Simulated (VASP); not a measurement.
# Cr (R-3m) in VASP: a series of runs, part 2 of 2

VASP 6.6.1. Earlier steps stand in the parts before.

**4. Single point, PBE**

This run uses another cell than the first one, of the same volume but with other edges.

Input file INCAR:

```
SYSTEM = Cr
ALGO = Fast
EDIFF = 1E-6
ENCUT = 520
GGA = PE
ISIF = 2
ISMEAR = 0
LASPH = .True.
LCHARG = .True.
LELF = .True.
LREAL = .False.
LVHAR = .True.
LWAVE = .False.
NBANDS = 12
NELM = 100
PREC = Accurate
SIGMA = 0.15
```

Input file KPOINTS:

```
k-points
0
Gamma
  24 24 24
  0 0 0
```

Input file POSCAR:

```
Cr
1.0
    0.9736059785      2.4340149464      2.4340149464
    2.4340149464      0.9736059785      2.4340149464
    2.4340149464      2.4340149464      0.9736059785
Cr
1
Direct
    0.0000000000      0.0000000000      0.0000000000
```

Potentials or basis: VASP PAW PBE potentials, release 64 (Cr_pv).

Started as:

```console
$ cat potpaw_PBE.64/Cr_pv/POTCAR > POTCAR
$ mpirun -np 1 vasp_std > vasp.out
```

OUTCAR:

```text
SYSTEM = Cr
   EDIFF = 1E-6
   ENCUT = 520
   GGA = PE
   ISIF = 2
   ISMEAR = 0
   LASPH = .True.
   LREAL = .False.
   NELM = 100
   PREC = Accurate

 ion  position               nearest neighbor table
   1  0.000  0.000  0.000-

  LATTYP: Found a trigonal (rhomboedric) cell.
 ALAT       =     3.5772567870
 COS(alpha) =     0.8333333333

  Lattice vectors:

 A1 = (   0.9736059785,   2.4340149464,   2.4340149464)
 A2 = (   2.4340149464,   0.9736059785,   2.4340149464)
 A3 = (   2.4340149464,   2.4340149464,   0.9736059785)

Analysis of symmetry for initial positions (statically):
=====================================================================
 Subroutine PRICEL returns:
 Original cell was already a primitive cell.

 Routine SETGRP: Setting up the symmetry group for a
 trigonal (rhombohedral) supercell.

 Subroutine GETGRP returns: Found 12 space group operations
 (whereof 12 operations were pure point group operations)
 out of a pool of 12 trial point group operations.

The static configuration has the point symmetry D_3d.

Analysis of symmetry for dynamics (positions and initial velocities):
=====================================================================
 Subroutine PRICEL returns:
 Original cell was already a primitive cell.

 Routine SETGRP: Setting up the symmetry group for a
 trigonal (rhombohedral) supercell.

 Subroutine GETGRP returns: Found 12 space group operations
 (whereof 12 operations were pure point group operations)
 out of a pool of 12 trial point group operations.

The dynamic configuration has the point symmetry D_3d.

 Subroutine INISYM returns: Found 12 space group operations
 (whereof 12 operations are pure point group operations),
 and found     1 'primitive' translations

----------------------------------------------------------------------------------------

                                     Primitive cell

  volume of cell :      12.4590

  direct lattice vectors                    reciprocal lattice vectors
     0.973605978  2.434014946  2.434014946    -0.399431492  0.285308209  0.285308209
     2.434014946  0.973605978  2.434014946     0.285308209 -0.399431492  0.285308209
     2.434014946  2.434014946  0.973605978     0.285308209  0.285308209 -0.399431492

  length of vectors
     3.577256787  3.577256787  3.577256787     0.567756167  0.567756167  0.567756167

  position of ions in fractional coordinates (direct lattice)
     0.000000000  0.000000000  0.000000000

  ion indices of the primitive-cell ions
   primitive index   ion index
                 1           1

----------------------------------------------------------------------------------------

 KPOINTS: k-points

Automatic generation of k-mesh.
 Grid dimensions read from file:
 generate k-points for:   24   24   24

 Generating k-lattice:

  Cartesian coordinates                     Fractional coordinates (reciprocal lattice)
    -0.016642979  0.011887842  0.011887842     0.041666667  0.000000000  0.000000000
     0.011887842 -0.016642979  0.011887842     0.000000000  0.041666667  0.000000000
     0.011887842  0.011887842 -0.016642979     0.000000000  0.000000000  0.041666667

  Length of vectors
     0.023656507  0.023656507  0.023656507

  Shift w.r.t. Gamma in fractional coordinates (k-lattice)
     0.000000000  0.000000000  0.000000000

 Subroutine IBZKPT returns following result:
 ===========================================

 Found   1313 irreducible k-points:

 Following reciprocal coordinates:
            Coordinates               Weight
  0.000000  0.000000  0.000000      1.000000
  0.041667  0.000000  0.000000      6.000000
  0.083333  0.000000  0.000000      6.000000
  0.125000  0.000000  0.000000      6.000000
  0.166667  0.000000 -0.000000      6.000000
  0.208333  0.000000 -0.000000      6.000000
[... 16 lines left out ...]
  0.416667  0.041667 -0.000000     12.000000
  0.458333  0.041667  0.000000     12.000000
 [... further k-points ...]
   k-points           NKPTS =   1313   k-points in BZ     NKDIM =   1313   number of bands    NBANDS=     12
   number of dos      NEDOS =    301   number of ions     NIONS =      1
   total plane-waves  NPLWV =  21952
   dimension x,y,z NGX =    28 NGY =   28 NGZ =   28
   dimension x,y,z NGXF=    56 NGYF=   56 NGZF=   56
   ions per type =               1
   NGX,Y,Z   is equivalent  to a cutoff of  13.01, 13.01, 13.01 a.u.
   NGXF,Y,Z  is equivalent  to a cutoff of  26.02, 26.02, 26.02 a.u.
 SYSTEM =  Cr
   PREC   = accura    normal or accurate (medium, high low for compatibility)
   ISTART =      0    job   : 0-new  1-cont  2-samecut
   ICHARG =      2    charge: 1-file 2-atom 10-const
   ISPIN  =      1    spin polarized calculation?
   LNONCOLLINEAR =      F non collinear calculations
   LSORBIT =      F    spin-orbit coupling
   LASPH  =      T    aspherical Exc in radial PAW
   ENCUT  =  520.0 eV  38.22 Ry    6.18 a.u.   6.65  6.65  6.65*2*pi/ulx,y,z
   NELM   =    100;   NELMIN=  2; NELMDL= -5     # of ELM steps
   EDIFF  = 0.1E-05   stopping-criterion for ELM
   LREAL  =      F    real-space projection
   EDIFFG = 0.1E-04   stopping-criterion for IOM
   NSW    =      0    number of steps for IOM
   IBRION =     -1    ionic relax: 0-MD 1-quasi-New 2-CG
   NFREE  =      0    steps in history (QN), initial steepest desc. (CG)
   ISIF   =      2    stress and relaxation
   ISYM   =      2    0-nonsym 1-usesym 2-fastsym
   POTIM  = 0.5000    time-step for ionic-motion
   TEBEG  =    0.0;   TEEND  =   0.0 temperature during run
   PSTRESS=    0.0 pullay stress
   NELECT =      12.0000    total number of electrons
   NUPDOWN=      -1.0000    fix difference up-down
   EMIN   =  10.00;   EMAX   =-10.00  energy-range for DOS
   EFERMI =   0.00;   METHOD = LEGACY
   ISMEAR =     0;   SIGMA  =   0.15  broadening in eV -4-tet -1-fermi 0-gaus
   EFERMI_NEDOS =   21; number of points for ismear=-14 and -15
   IALGO  =     68    algorithm
   IMIX   =      4    mixing-type and parameters
     AMIX     =   0.40;   BMIX     =  1.00
     AMIX_MAG =   1.60;   BMIX_MAG =  1.00
  volume/ion in A,a.u.               =      12.46        84.08
  Fermi-wavevector in a.u.,A,eV,Ry     =   1.616742  3.055200 35.563658  2.613855
  Thomas-Fermi vector in A             =   2.711279
   LORBIT       =      0    0 simple, 1 ext, 2 COOP (PROOUT), +10 PAW based schemes
   GGA     = PE    functional components
   LHFCALC =     F    Hartree Fock is set to
   AEXX    =    0.0000 exact exchange contribution
   IVDW    =     0    specifies the selected vdW correction
   LEPSILON=     F    determine dielectric tensor
   LRPA    =     F    only Hartree local field effects (RPA)
 non-spin polarized calculation
 RMM-DIIS sequential band-by-band and
 Gauss-broadening in eV      SIGMA  =   0.15
  energy-cutoff  :      520.00
  volume of cell :       12.46
 maximum number of plane-waves:       347
   NGX = 13   NGY = 13   NGZ = 13

 number of electron      11.9999997 magnetization

 Free energy of the ion-electron system (eV)
  ---------------------------------------------------
  ext. energy  EPLUGINS =         0.00000000
  ---------------------------------------------------
  free energy    TOTEN  =        -6.47429026 eV

  energy without entropy =       -6.46139670  energy(sigma->0) =       -6.46784348

 E-fermi :  10.1889     XC(G=0): -12.6542

 val. band max:       10.1887795609   @ k =  -0.2500  -0.2500   0.1667
 cond. band min:      10.1937736597   @ k =   0.4583   0.1250   0.0417
 fundamental gap:      0.0049940988
 Fermi energy:        10.1888778100

 k-point     1 :       0.0000    0.0000    0.0000
  band No.  band energies     occupation
      1     -33.3771      2.00000
      2     -31.2270      2.00000
      3     -31.2270      2.00000
      4       3.2499      2.00000
      5       5.6064      2.00000
      6       9.2925      2.00000
      7       9.2925      2.00000
      8      13.3397      0.00000
      9      13.3397      0.00000
     10      15.6938      0.00000
     11      18.0163      0.00000
     12      24.4118      0.00000
[... 331 lines left out ...]
 k-point    24 :       0.4583    0.0417    0.0000
  band No.  band energies     occupation
      1     -34.9698      2.00000
      2     -32.6789      2.00000
      3     -32.0999      2.00000
      4       4.3177      2.00000
      5       6.0889      2.00000
      6      10.6577      0.00001
      7      11.9273      0.00000
      8      14.0165      0.00000
      9      15.8039      0.00000
     10      18.0096      0.00000
     11      23.0649      0.00000
     12      23.6631      0.00000

 [... further k-points ...]
[... 5 lines left out ...]
  --------------------------------------------------------------------------------------
  -------------------------------------------------------------------------------------
  Total        6.3887188      6.3887188      6.3887188     -4.2414910     -4.2414910     -4.2414910
  in kB      821.5630288    821.5630288    821.5630288   -545.4383418   -545.4383418   -545.4383418
  external PRESSURE =     821.5630288 kB  Pullay stress =       0.0000000 kB

 VOLUME and BASIS-vectors are now :
 -----------------------------------------------------------------------------
  energy-cutoff  :      520.00
  volume of cell :       12.46
      direct lattice vectors                 reciprocal lattice vectors
     0.973605978  2.434014946  2.434014946    -0.399431492  0.285308209  0.285308209
     2.434014946  0.973605978  2.434014946     0.285308209 -0.399431492  0.285308209
     2.434014946  2.434014946  0.973605978     0.285308209  0.285308209 -0.399431492

 POSITION                                       TOTAL-FORCE (eV/Angst)
 -----------------------------------------------------------------------------------
      0.00000      0.00000      0.00000         0.000000      0.000000      0.000000
 -----------------------------------------------------------------------------------
    total drift:                               -0.000000     -0.000000     -0.000000

  FREE ENERGIE OF THE ION-ELECTRON SYSTEM (eV)
  ---------------------------------------------------
  free  energy   TOTEN  =        -6.4742902574 eV

  energy  without entropy=       -6.4613967007  energy(sigma->0) =       -6.46784348
```

OSZICAR:

```text
N       E                     dE             d eps       ncg     rms          rms(c)
DAV:   1     0.920984917582E+02    0.92098E+02   -0.72663E+03 31648   0.119E+03
DAV:   2    -0.537797948451E+01   -0.97476E+02   -0.92773E+02 32396   0.302E+02
DAV:   3    -0.694780161386E+01   -0.15698E+01   -0.15614E+01 34176   0.472E+01
DAV:   4    -0.695708457211E+01   -0.92830E-02   -0.92827E-02 33884   0.369E+00
DAV:   5    -0.695721589568E+01   -0.13132E-03   -0.13132E-03 34196   0.401E-01    0.149E+01
RMM:   6    -0.654773482373E+01    0.40948E+00   -0.40573E-01 33407   0.819E+00    0.623E+00
RMM:   7    -0.647481072423E+01    0.72924E-01   -0.11220E-01 33894   0.374E+00    0.176E+00
RMM:   8    -0.647476640114E+01    0.44323E-04   -0.13560E-02 35164   0.142E+00    0.678E-01
RMM:   9    -0.647432995602E+01    0.43645E-03   -0.12669E-03 36541   0.472E-01    0.130E-01
RMM:  10    -0.647428232392E+01    0.47632E-04   -0.41251E-04 36142   0.287E-01    0.290E-02
RMM:  11    -0.647429080165E+01   -0.84777E-05   -0.95639E-05 38205   0.118E-01    0.116E-02
RMM:  12    -0.647429034250E+01    0.45914E-06   -0.10132E-05 34741   0.433E-02    0.392E-03
RMM:  13    -0.647429025745E+01    0.85057E-07   -0.27620E-06 23396   0.207E-02
   1 F= -.64742903E+01 E0= -.64678435E+01  d E =-.128936E-01
```

Wall time 5.5 min (1 thread of Intel Xeon Platinum 8488C (Sapphire Rapids), shared host); peak memory 0.32 GiB.

What came out:

| Quantity | Value |
| --- | --- |
| Free energy | -6.4743 eV |
| Pressure | 82.2 GPa |
| Band gap on the k mesh | none (metal or under the smearing width) |

Stress tensor (GPa, compression positive):
```
 82.16 -54.54 -54.54
-54.54  82.16 -54.54
-54.54 -54.54  82.16
```

Caveat: the pressure on the cell as given is tens of GPa; the run has no spin polarisation. Spin polarisation is off, so any magnetic state and its effect on volume and gap are missing.
